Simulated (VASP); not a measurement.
A run of VASP 6.6.1 is set up as follows.

Contents of INCAR:

```
PREC     = Accurate       # precision mode
ENCUT    = 500            # plane-wave cutoff, eV
EDIFF    = 1E-6           # SCF threshold, eV
ISMEAR   = 0              # smearing method
SIGMA    = 0.02           # smearing width, eV
LREAL    = F              # projectors in reciprocal space
LASPH    = T              # aspherical terms in the spheres
NELM     = 100            # most SCF steps
ALGO     = Normal         # electronic algorithm
ISIF     = 2              # what is computed and relaxed
LWAVE    = F              # write WAVECAR
LCHARG   = F              # write CHGCAR
GGA      = PE             # functional
NBANDS   = 15             # bands
```

File KPOINTS:

```
regular mesh
0
Gamma
  3 4 4
```

File POSCAR:

```
TiSi
1.0
    3.7989490000      0.0000000000      0.0000000000
    0.0000000000      1.8066970000      2.1394810000
    0.0000000000     -1.8066970000      2.1394810000
Ti Si
1 1
Direct
    0.0000000000      0.0448360000      0.0448360000
    0.5000000000      0.5566640000      0.5566640000
```

Potentials or basis: VASP PAW PBE potentials, release 64 (Ti_sv_GW, Si_GW).

Command:

```console
$ cat potpaw_PBE.64/Ti_sv_GW/POTCAR potpaw_PBE.64/Si_GW/POTCAR > POTCAR
$ mpirun -np 1 vasp_std > vasp.out
```

What does it give for the band gap on the k mesh?

None (metal or under the smearing width).

What does it give for the largest force?

0.014 eV/Å.

Forces on the atoms (eV/Å):
```
Ti   0.000  0.000 -0.014
Si   0.000  0.000  0.014
```

Caveat: the k mesh is coarse (spacing up to 0.57 Å⁻¹), so the values aren't converged.

The PBE single point behind this (2 atoms in its input) took 7.6 s on one MPI rank of Intel Xeon Platinum 8488C (Sapphire Rapids). The host was shared, so the time is rough.
